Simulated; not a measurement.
Crystal: TaP.

```xyz
4
Lattice="-1.6625 1.6625 5.7007 1.6625 -1.6625 5.7007 1.6625 1.6625 -5.7007" Properties=species:S:1:pos:R:3 pbc="T T T"
Ta    0.0000    0.0000    8.5463
Ta    1.6625    0.0000    5.6960
P     0.0000    0.0000    1.8974
P     0.0000    1.6625    4.7477
```

The cell is a database's computed one.

Base run:

```yaml
Program: an electronic-structure code
Functional: PBEsol
Potentials_or_basis: all-electron LAPW, scalar-relativistic
Cutoff: 235 eV (chosen from the basis error)
Basis_error_allowed: 0.002 eV/atom
k_mesh: 11 × 11 × 11
Occupations: fermi-dirac, width 0.05 eV
Spin: no spin polarisation
```

Its results: pressure -4.2 GPa; largest force 0.013 eV/Å.

Q: The run is repeated on the same cell with these changes: functional from PBEsol to LDA. What comes out?

A: Pressure -7.9 GPa; largest force 0.011 eV/Å.

LDA binds more tightly than PBEsol, so the same cell stands under less pressure.

Wall time of the runs with 4 atoms in the input: PBEsol band structure, 96 s; LDA band structure, 1.8 min. They ran on 2 threads of Arm Neoverse V2. The times give a sense of scale, and aren't a controlled comparison. The hosts were shared, so the times are rough. The program was a development build.
